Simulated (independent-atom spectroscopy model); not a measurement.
# Li₄HN: electron backscattering and penetration

Material: Li₄HN, density 1.21 g/cm³ (from a cell in the Crystallography Open Database). Simulated by single-scattering Monte Carlo in a thick homogeneous target (6000 tracks per energy, so values carry statistical noise): Dirac partial-wave elastic cross sections of free atoms and continuous slowing down by the Joy-Luo formula, without straggling or secondary electrons. Tracks are followed down to 3 % of the beam energy or 100 eV, whichever is larger.

Beam tilt 45° from the normal.

```
beam (keV)  backscatter coefficient  mean exit energy / beam energy  depth holding 99 % of tracks (nm)  median deposition depth (nm)  radius holding 90 % of exits (nm)
         7                     0.09                            0.57                               1000                           390                                820
        15                     0.09                            0.56                               3900                          1500                               3200
        20                     0.08                            0.54                               6600                          2500                               5600
```

Run: 0.83 s of CPU time on 1 thread of Intel(R) Xeon(R) Processor @ 2.60GHz (shared host), peak memory 0.87 GiB.
